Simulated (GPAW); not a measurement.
Crystal: LiH.

```
Li H
1.0
     0.00000    2.03675    2.03675
     2.03675    0.00000    2.03675
     2.03675    2.03675    0.00000
Li H
1 1
Direct
  0.00000 0.00000 0.00000
  0.50000 0.50000 0.50000
```

```yaml
Program: GPAW 26.7.0
Task: relaxation of cell and atoms
Functional: PBEsol
Potentials_or_basis: PAW data sets generated in the run's folder for this functional
Cutoff: 800 eV
Basis: pw
k_mesh: 11 × 11 × 11
Occupations: fermi-dirac, width 0.05 eV
Spin: no spin polarisation
```

At the start: pressure -2.2 GPa; volume 8.45 Å³/atom.

**Question.** Where does the relaxation end?

**Answer.** Over 3 steps the energy falls by 3.7 meV/atom and the volume is 7.90 Å³/atom (-6.6 %); space group Fm-3m (No. 225, to 0.05 Å).

Step by step:
| step | energy change (eV) | largest force (eV/Å) | pressure (GPa) | volume (Å³) |
| --- | --- | --- | --- | --- |
| 1 | 0.0000 | 0.0000 | -2.16 | 16.90 |
| 2 | -0.0005 | 0.0000 | -2.09 | 16.86 |
| 3 | -0.0074 | 0.0000 | 0.11 | 15.79 |

Final structure:
```cif
data_structure
_symmetry_space_group_name_H-M 'P 1'
_symmetry_Int_Tables_number 1
_cell_length_a 2.8160
_cell_length_b 2.8160
_cell_length_c 2.8160
_cell_angle_alpha 60.000
_cell_angle_beta 60.000
_cell_angle_gamma 60.000
_cell_volume 15.79
loop_
_atom_site_label
_atom_site_type_symbol
_atom_site_fract_x
_atom_site_fract_y
_atom_site_fract_z
_atom_site_occupancy
Li1 Li 0.00000 0.00000 0.00000 1
H1 H 0.50000 0.50000 0.50000 1
```

Caveat: the data sets keep Ga 3d, Li 1s and Be 1s frozen, and some such compounds lay over 1.5 % in volume off other programs; the real-space grid changes only in steps as the cell moves.

Time and hardware: the PBEsol cell relaxation behind this (2 atoms in its input) took 15 s of wall time on one thread of Arm Neoverse V2. The host was shared, so the time is rough.
